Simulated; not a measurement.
# AgI: what the functional changes

How much do pressure and electronic structure of AgI hang on the functional? The cell is held and solved under PBEsol, r²SCAN, PBE.

Computed with an electronic-structure code (DFT, scalar-relativistic, functionals as named in each step, unless a step's input says otherwise).

## (1) The starting structure

The structure is cubic, space group Fm-3m (No. 225). The conventional cell has a = 6.169 Å, b = 6.169 Å, c = 6.169 Å, α = 90.00°, β = 90.00°, γ = 90.00°. Around Ag (site symmetry m-3m) lie 6 I at 3.08 Å. I (site symmetry m-3m) has 6 Ag at 3.08 Å as nearest neighbours.

As a file:

```
Ag I
1.0
     0.00000    3.08450    3.08450
     3.08450    0.00000    3.08450
     3.08450    3.08450    0.00000
Ag I
1 1
Direct
  0.00000 0.00000 0.00000
  0.50000 0.50000 0.50000
```

Atoms are numbered in the order of the input: Ag1, I2.

## (2) PBEsol, LAPW

input.yaml reads:

```yaml
crystal:
  lattice:
    - [0.0, 3.0845, 3.0845]
    - [3.0845, 0.0, 3.0845]
    - [3.0845, 3.0845, 0.0]
  atoms:
    - { symbol: Ag, position: [0.0, 0.0, 0.0] }
    - { symbol: I, position: [0.5, 0.5, 0.5] }
kpoints:
  mp_grid: { grid: [9, 9, 9] }
  band_path:
    path:
      - [0.0, 0.0, 0.0]
      - [0.5, 0.0, 0.5]
      - [0.625, 0.25, 0.625]
      - [0.375, 0.375, 0.75]
      - [0.0, 0.0, 0.0]
      - [0.5, 0.5, 0.5]
      - [0.5, 0.25, 0.75]
      - [0.5, 0.0, 0.5]
    npoints: 5
scf:
  occupations: { method: fermi_dirac, width: 0.03 }
hamiltonian:
  xc: pbesol
  pseudopotentials: { kind: all_electron, lapw: { basis_error: 0.00025 } }
output:
  forces: true
  stress: true
  eigenvalues: true
```

Log, shortened:

```text
LAPW: plane waves up to 7.755 Å⁻¹, error target 2.5e-4 eV per atom; small_component_spin mean_spin; Ag in spheres of 1.569 Å, 19 of its electrons in bands, Dirac shells []; I in spheres of 1.516 Å, 25 of its electrons in bands, Dirac shells []
[...]
Pseudopotentials: kind: all_electron
Pseudopotential: Ag, LAPW, valence charge 19, Koelling and Harmon's equation, gaussian nucleus
Pseudopotential: I, LAPW, valence charge 25, Koelling and Harmon's equation, gaussian nucleus
Functional definition: PBEsol
[...]
Crystal: 2 atoms, lattice volume = 58.693 Å³
Basis set: ecut = 229.10965334882093 eV, 459 PW (Γ), exchange–correlation at level 2
Bands: 27, of which v1, the nominal top of the filled ones, is band 22 counted from 1 (21 counted from 0)
Symmetry: 48 space group operations
Space group: Fm-3m (ITA 225), of the structure as read, at distance tolerance 3.9e-5 Å
k-points: 35 of 729
[...]
SCF iter   1: F=—  HF=-338149.626893 eV  |F-HF|=—  |Δ(HF+E_count)|=         —  Δρ=9.85e-3  dr2=1.16e-1  ethr=2.61e-4  ⟨swp⟩=3.0  Hψ=6252  notcnv=0
[...]
SCF iter   7: F=-338149.526852 eV  HF=-338149.526852 eV  |F-HF|=1.11e-9  |Δ(HF+E_count)|=   4.48e-8  Δρ=1.25e-6  dr2=6.96e-10  ethr=2.89e-10  ⟨swp⟩=2.7  Hψ=2772  notcnv=0
[...]
NSCF: frozen V_eff on 36 k-points
SCF converged after 7 iterations
Free energy (F): -338149.526852 eV
[...]
E sigma→0 (E₀):  -338149.526852 eV
Entropy (-TS):   -0.000000 eV (-0.000 meV/atom)
Fermi energy:    10.588325 eV
[...]
--- Forces (eV/Å), atoms counted from 1 ---
  atom   1  Ag     0.00000000    -0.00000000    -0.00000000
  atom   2  I      0.00000000     0.00000000     0.00000000
[...]
--- Stress (GPa, compression-positive) ---
       -3.321228      -0.000000       0.000000
       -0.000000      -3.321228      -0.000000
        0.000000      -0.000000      -3.321228
  P = ⅓ Tr σ = -3.3212 GPa (-33.212 kbar)
--- Band table (eV; the first three rows and the last of 35) ---
  k-point 0: bands = ["-164.4692", "-111.5324", "-111.5324", "-111.5324", "-80.1903", "-43.7329", "-43.7329", "-43.7329", "-34.4417", "-34.4417", "-34.4409", "-34.4409", "-34.4409", "-2.6259", "7.0875", "7.0875", "7.1327", "7.1327", "7.1327", "8.9149", "8.9149", "8.9149", "11.0417", [...]
[...]
```

It took 17 s on 1 thread, shared host.

In short: pressure -3.32 GPa; gap 0.63 eV, indirect from L to X.

## (3) PBEsol, PAW

Changes to input.yaml since step 2:

```diff
@@ -25,3 +25,3 @@
   xc: pbesol
-  pseudopotentials: { kind: all_electron, lapw: { basis_error: 0.00025 } }
+  pseudopotentials: { kind: paw }
 output:
@@ -30 +30,2 @@
   eigenvalues: true
+  efg: { contact_densities: true }
```

Log, shortened:

```text
Ag, I: output.efg is read without spin–orbit coupling, which moves field gradients at and beside such atoms by some per cent and up to a factor of two; PAW files take it under magnetization.noncollinear and magnetization.spin_orbit
[...]
Pseudopotentials: kind: paw
Pseudopotential: Ag, paw, valence charge 19, recommended cutoff 420 eV (normal)
Pseudopotential: I, paw, valence charge 17, recommended cutoff 420 eV (normal)
[... 1 set-up line as earlier in the session ...]
[...]
Crystal: 2 atoms, lattice volume = 58.693 Å³
Basis set: ecut = 420 eV, 1139 PW (Γ), exchange–correlation on 60×60×60 points (8 copies of the dense FFT grid, shifted against one another)
Bands: 22, of which v1, the nominal top of the filled ones, is band 18 counted from 1 (17 counted from 0)
[... 2 set-up lines as earlier in the session ...]
k-points: 35 of 729
[...]
Free energy (F): -14954.761865 eV
[...]
E sigma→0 (E₀):  -14954.761865 eV
Entropy (-TS):   -0.000000 eV (-0.000 meV/atom)
Fermi energy:    9.065397 eV
[...]
--- Forces (eV/Å), atoms counted from 1 ---
  atom   1  Ag    -0.00000000     0.00000000     0.00000000
  atom   2  I      0.00000000    -0.00000000    -0.00000000
[...]
--- Stress (GPa, compression-positive) ---
       -3.328700       0.000000      -0.000000
        0.000000      -3.328700      -0.000000
       -0.000000       0.000000      -3.328700
  P = ⅓ Tr σ = -3.3287 GPa (-33.287 kbar)
--- PAW observables at the nuclei: V_zz in 10²¹ V/m², potentials from the cell's mean, atoms counted from 1 ---
  atom   1  Ag V_zz =    -0.000000   η = 0.0000   by run symmetry: forbidden
            electrostatic potential = -7475.889652 V   contact ρ = 946945.889602 e/Å³
  atom   2  I  V_zz =    +0.000000   η = 0.0000   by run symmetry: forbidden
            electrostatic potential = -8889.605148 V   contact ρ = 1601691.992341 e/Å³
--- Band table (eV; the first three rows and the last of 35) ---
[... band rows left out ...]
[...]
```

Run time: 5.6 s. Hardware: 1 thread, shared host.

Read from it: pressure -3.33 GPa; gap 0.63 eV, indirect from L to X.

## (4) r²SCAN, LAPW

Changes to input.yaml since step 3:

```diff
@@ -24,4 +24,4 @@
 hamiltonian:
-  xc: pbesol
-  pseudopotentials: { kind: paw }
+  xc: r2scan
+  pseudopotentials: { kind: all_electron, lapw: { basis_error: 0.00025 } }
 output:
@@ -30,2 +30 @@
   eigenvalues: true
-  efg: { contact_densities: true }
```

Log, shortened:

```text
LAPW: plane waves up to 7.753 Å⁻¹, error target 2.5e-4 eV per atom; small_component_spin mean_spin; Ag in spheres of 1.569 Å, 19 of its electrons in bands, Dirac shells []; I in spheres of 1.516 Å, 25 of its electrons in bands, Dirac shells []
[...]
[... 3 set-up lines as earlier in the session ...]
Functional definition: r2SCAN
[...]
Crystal: 2 atoms, lattice volume = 58.693 Å³
Basis set: ecut = 229.01451522036925 eV, 459 PW (Γ), exchange–correlation at level 3
Bands: 27, of which v1, the nominal top of the filled ones, is band 22 counted from 1 (21 counted from 0)
[... 2 set-up lines as earlier in the session ...]
k-points: 35 of 729
[...]
the basis was enlarged: its passes take 1.8 MiB over the memory plan, 1 of 1 planned eigensolver slots
[...]
SCF iter   7: F=-338345.464657 eV  HF=-338345.464657 eV  |F-HF|=6.21e-8  |Δ(HF+E_count)|=   2.66e-6  Δρ=4.78e-6  dr2=7.30e-9  dr2_τ=3.08e-8  ethr=1.23e-9  ⟨swp⟩=3.0  Hψ=3047  notcnv=0
[...]
NSCF: frozen V_eff on 36 k-points
SCF converged after 7 iterations
Free energy (F): -338345.464657 eV
[...]
E sigma→0 (E₀):  -338345.464657 eV
Fermi energy:    10.743308 eV
[...]
--- Forces (eV/Å), atoms counted from 1 ---
  atom   1  Ag     0.00000000    -0.00000000    -0.00000000
  atom   2  I      0.00000000     0.00000000     0.00000000
[...]
--- Stress (GPa, compression-positive) ---
       -0.773840       0.000000       0.000000
        0.000000      -0.773840      -0.000000
        0.000000      -0.000000      -0.773840
  P = ⅓ Tr σ = -0.7738 GPa (-7.738 kbar)
--- Band table (eV; the first three rows and the last of 35) ---
[... band rows left out ...]
[...]
```

It took 22 s on 1 thread, shared host.

In short: pressure -0.77 GPa; gap 1.26 eV, indirect from L to X.

## (5) r²SCAN, PAW

Changes to input.yaml since step 4:

```diff
@@ -25,3 +25,3 @@
   xc: r2scan
-  pseudopotentials: { kind: all_electron, lapw: { basis_error: 0.00025 } }
+  pseudopotentials: { kind: paw }
 output:
@@ -30 +30,2 @@
   eigenvalues: true
+  efg: { contact_densities: true }
```

Log, shortened:

```text
Ag, I: output.efg is read without spin–orbit coupling, which moves field gradients at and beside such atoms by some per cent and up to a factor of two; PAW files take it under magnetization.noncollinear and magnetization.spin_orbit
[...]
[... 1 set-up line as earlier in the session ...]
Pseudopotential: Ag, paw, valence charge 19, recommended cutoff 500 eV (meta_gga)
Pseudopotential: I, paw, valence charge 17, recommended cutoff 500 eV (meta_gga)
[... 1 set-up line as earlier in the session ...]
[...]
Crystal: 2 atoms, lattice volume = 58.693 Å³
Basis set: ecut = 500 eV, 1459 PW (Γ), exchange–correlation on 128×128×128 points (64 copies of the dense FFT grid, shifted against one another)
Bands: 22, of which v1, the nominal top of the filled ones, is band 18 counted from 1 (17 counted from 0)
[... 2 set-up lines as earlier in the session ...]
[...]
SCF converged after 6 iterations
Free energy (F): -15132.506743 eV
[...]
E sigma→0 (E₀):  -15132.506743 eV
Fermi energy:    9.221900 eV
[...]
--- Forces (eV/Å), atoms counted from 1 ---
  atom   1  Ag    -0.00000000     0.00000000     0.00000000
  atom   2  I      0.00000000    -0.00000000     0.00000000
[...]
--- Stress (GPa, compression-positive) ---
       -0.772457       0.000000       0.000000
        0.000000      -0.772457      -0.000000
       -0.000000       0.000000      -0.772457
  P = ⅓ Tr σ = -0.7725 GPa (-7.725 kbar)
--- PAW observables at the nuclei: V_zz in 10²¹ V/m², potentials from the cell's mean, atoms counted from 1 ---
  atom   1  Ag V_zz =    -0.000000   η = 0.0000   by run symmetry: forbidden
            electrostatic potential = -7476.072402 V   contact ρ = 947720.971660 e/Å³
  atom   2  I  V_zz =    -0.000000   η = 0.0000   by run symmetry: forbidden
            electrostatic potential = -8889.607364 V   contact ρ = 1602960.132699 e/Å³
--- Band table (eV; the first three rows and the last of 35) ---
[... band rows left out ...]
[...]
```

It took 13 s on 1 thread, shared host.

Read from it: pressure -0.77 GPa; gap 1.25 eV, indirect from L to X.

## (6) PBE, LAPW

Changes to input.yaml since step 5:

```diff
@@ -24,4 +24,4 @@
 hamiltonian:
-  xc: r2scan
-  pseudopotentials: { kind: paw }
+  xc: pbe
+  pseudopotentials: { kind: all_electron, lapw: { basis_error: 0.00025 } }
 output:
@@ -30,2 +30 @@
   eigenvalues: true
-  efg: { contact_densities: true }
```

Log, shortened:

```text
LAPW: plane waves up to 7.753 Å⁻¹, error target 2.5e-4 eV per atom; small_component_spin mean_spin; Ag in spheres of 1.569 Å, 19 of its electrons in bands, Dirac shells []; I in spheres of 1.516 Å, 25 of its electrons in bands, Dirac shells []
[...]
[... 3 set-up lines as earlier in the session ...]
Functional definition: PBE
[...]
Crystal: 2 atoms, lattice volume = 58.693 Å³
Basis set: ecut = 229.01451522036925 eV, 459 PW (Γ), exchange–correlation at level 2
Bands: 27, of which v1, the nominal top of the filled ones, is band 22 counted from 1 (21 counted from 0)
[... 2 set-up lines as earlier in the session ...]
k-points: 35 of 729
[...]
the basis was enlarged: its passes take 49.0 KiB over the memory plan, 1 of 1 planned eigensolver slots
[...]
SCF iter   7: F=-338298.543302 eV  HF=-338298.543302 eV  |F-HF|=6.34e-9  |Δ(HF+E_count)|=   5.10e-7  Δρ=1.90e-6  dr2=2.29e-9  ethr=8.77e-10  ⟨swp⟩=3.0  Hψ=2872  notcnv=0
[...]
NSCF: frozen V_eff on 36 k-points
SCF converged after 7 iterations
Free energy (F): -338298.543302 eV
[...]
E sigma→0 (E₀):  -338298.543302 eV
Entropy (-TS):   -0.000000 eV (-0.000 meV/atom)
Fermi energy:    10.769664 eV
[...]
--- Forces (eV/Å), atoms counted from 1 ---
  atom   1  Ag     0.00000000     0.00000000     0.00000000
  atom   2  I     -0.00000000    -0.00000000    -0.00000000
[...]
--- Stress (GPa, compression-positive) ---
       -0.174634       0.000000      -0.000000
        0.000000      -0.174634      -0.000000
       -0.000000      -0.000000      -0.174634
  P = ⅓ Tr σ = -0.1746 GPa (-1.746 kbar)
--- Band table (eV; the first three rows and the last of 35) ---
[... band rows left out ...]
[...]
```

Wall time 16 s (1 thread, shared host).

Read from it: pressure -0.17 GPa; gap 0.74 eV, indirect from L to X.

## (7) PBE, PAW

Changes to input.yaml since step 6:

```diff
@@ -25,3 +25,3 @@
   xc: pbe
-  pseudopotentials: { kind: all_electron, lapw: { basis_error: 0.00025 } }
+  pseudopotentials: { kind: paw }
 output:
@@ -30 +30,2 @@
   eigenvalues: true
+  efg: { contact_densities: true }
```

Log, shortened:

```text
Ag, I: output.efg is read without spin–orbit coupling, which moves field gradients at and beside such atoms by some per cent and up to a factor of two; PAW files take it under magnetization.noncollinear and magnetization.spin_orbit
[...]
[... 4 set-up lines as earlier in the session ...]
[...]
Crystal: 2 atoms, lattice volume = 58.693 Å³
Basis set: ecut = 420 eV, 1139 PW (Γ), exchange–correlation on 60×60×60 points (8 copies of the dense FFT grid, shifted against one another)
Bands: 22, of which v1, the nominal top of the filled ones, is band 18 counted from 1 (17 counted from 0)
[... 2 set-up lines as earlier in the session ...]
k-points: 35 of 729
[...]
Free energy (F): -15103.819042 eV
[...]
E sigma→0 (E₀):  -15103.819042 eV
Entropy (-TS):   -0.000000 eV (-0.000 meV/atom)
Fermi energy:    9.247820 eV
[...]
--- Forces (eV/Å), atoms counted from 1 ---
  atom   1  Ag    -0.00000000    -0.00000000     0.00000000
  atom   2  I      0.00000000    -0.00000000     0.00000000
[...]
--- Stress (GPa, compression-positive) ---
       -0.180690      -0.000000      -0.000000
       -0.000000      -0.180690      -0.000000
       -0.000000      -0.000000      -0.180690
  P = ⅓ Tr σ = -0.1807 GPa (-1.807 kbar)
--- PAW observables at the nuclei: V_zz in 10²¹ V/m², potentials from the cell's mean, atoms counted from 1 ---
  atom   1  Ag V_zz =    +0.000000   η = 0.0000   by run symmetry: forbidden
            electrostatic potential = -7476.123506 V   contact ρ = 948360.214343 e/Å³
  atom   2  I  V_zz =    -0.000000   η = 0.0000   by run symmetry: forbidden
            electrostatic potential = -8889.869840 V   contact ρ = 1603938.512284 e/Å³
--- Band table (eV; the first three rows and the last of 35) ---
[... band rows left out ...]
[...]
```

Wall time 5.2 s (1 thread, shared host).

Result: pressure -0.18 GPa; gap 0.74 eV, indirect from L to X.

## (8) Functionals side by side

| run | pressure (GPa) | gap (eV) | SCF cycles, all passes | time |
| --- | --- | --- | --- | --- |
| PBEsol, LAPW | -3.32 | 0.63 | 7 | 17 s |
| PBEsol, PAW | -3.33 | 0.63 | 6 | 5.6 s |
| r²SCAN, LAPW | -0.77 | 1.26 | 7 | 22 s |
| r²SCAN, PAW | -0.77 | 1.25 | 6 | 13 s |
| PBE, LAPW | -0.17 | 0.74 | 7 | 16 s |
| PBE, PAW | -0.18 | 0.74 | 6 | 5.2 s |

Highest filled and lowest empty level at the labelled points (eV from each run's valence-band top):

| point | PBEsol top | PBEsol bottom | r²SCAN top | r²SCAN bottom | PBE top | PBE bottom |
| --- | --- | --- | --- | --- | --- | --- |
| Γ | -1.29 | 0.84 | -1.31 | 1.65 | -1.27 | 0.99 |
| X | -2.34 | 0.63 | -2.35 | 1.26 | -2.31 | 0.74 |
| U | -1.25 | 2.03 | -1.23 | 2.62 | -1.23 | 2.13 |
| K | -1.25 | 2.03 | -1.23 | 2.62 | -1.23 | 2.13 |
| Γ | -1.29 | 0.84 | -1.31 | 1.65 | -1.27 | 0.99 |
| L | 0.00 | 3.28 | 0.00 | 3.96 | 0.00 | 3.44 |
| W | -1.89 | 3.01 | -1.79 | 3.53 | -1.86 | 3.07 |
| X | -2.34 | 0.63 | -2.35 | 1.26 | -2.31 | 0.74 |

## (9) Outcome

| quantity | value |
| --- | --- |
| pressure, PBEsol (LAPW) | -3.32 GPa |
| pressure, r²SCAN (LAPW) | -0.77 GPa |
| pressure, PBE (LAPW) | -0.17 GPa |
| gap, PBEsol | 0.63 eV |
| gap, r²SCAN | 1.26 eV |
| gap, PBE | 0.74 eV |

In words: LAPW pressures run PBEsol (-3.3 GPa) < r²SCAN (-0.8 GPa) < PBE (-0.2 GPa); a lower pressure means a smaller equilibrium volume. Gaps: PBEsol 0.63, PBE 0.74, r²SCAN 1.26 eV. These are Kohn-Sham gaps without spin-orbit coupling, though the cell holds I, where it can shift gaps by tenths of an eV. Over the pairs set side by side here (PBEsol, r²SCAN, PBE), PAW stays within 0.01 GPa of LAPW. Spin-orbit coupling is left out, though the cell holds I; in elements this heavy it can shift bands and gaps by tenths of an eV.
